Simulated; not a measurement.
## Run times of several calculations on GaAsO4

Cell: 18 atoms, space group P3_121, a = 5.011 Å, b = 5.011 Å, c = 11.388 Å, α = 90.00°, β = 90.00°, γ = 120.00°.

All runs are DFT with the program on 1 thread of Arm Neoverse V1 (aarch64; 8 cores open to the job, memory cap 2.5 GiB, no GPU), a shared host.

**Question.** Rank the runs by wall time, shortest first.
A. relaxation of the ions, PBE, 420 eV, 5×5×2 k-points, smearing 0.02 eV
B. single point at relaxed positions, r2SCAN, 500 eV, 5×5×2 k-points, smearing 0.02 eV
C. single point, PBE, 420 eV, 5×5×2 k-points, smearing 0.02 eV

**Answer.** C (41 s, 0.56 GiB), B (78 s, 1.1 GiB), A (1.9 min, 0.63 GiB).
